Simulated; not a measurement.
# MnO2: the effect of functional

Crystal: MnO2.

```xyz
3
Lattice="2.8755 0.0000 0.0000 -1.4377 2.4903 0.0000 0.0000 0.0000 4.6318" Properties=species:S:1:pos:R:3 pbc="T T T"
Mn    0.0000    0.0000    2.3159
O     0.0000    1.6602    3.2714
O     1.4377    0.8301    1.3604
```

Measurements of this composition are mostly on another form, of space group No. 136.

The cell isn't the ideal one: volume scaled by 1.02.

Alike in all runs:

| Item | Value |
| --- | --- |
| Program | unnamed code |
| Task | single point |
| Potentials or basis | all-electron LAPW, scalar-relativistic |
| Basis error allowed | 0.002 eV/atom |
| k mesh | 11 × 11 × 6 |
| Occupations | fermi-dirac, width 0.05 eV |
| Spin | collinear spin, ferromagnetic start |
| Starting moments | [4.0, 0.0, 0.0] μB |

```tsv
functional	cutoff	gap on the mesh (eV)	pressure (GPa)	largest force (eV/Å)
LDA	411 eV (chosen from the basis error)	?	?	?
PBEsol	412 eV (chosen from the basis error)	0.82	-5.8	0.43
r2SCAN	412 eV (chosen from the basis error)	2.02	-4.8	0.37
```

Task: What does the run with functional LDA give?

Result: gap on the mesh 0.52 eV; pressure -12.1 GPa; largest force 0.80 eV/Å.

Caveats: an odd mesh through Γ misses points on the zone boundary, where band edges often lie; a cell with one magnetic atom can't hold antiferromagnetic order, which such compounds often take.

Runs at the PBE level aren't shown here.

Wall times with 3 atoms in the input: PBEsol single point, 40 s; LDA single point, 40 s; r2SCAN single point, 70 s. They ran on 4 threads of Intel Xeon at 2.5 GHz (Skylake/Cascade Lake). The times give a sense of scale, and aren't a controlled comparison. The hosts were shared with other jobs. The program was a development build.
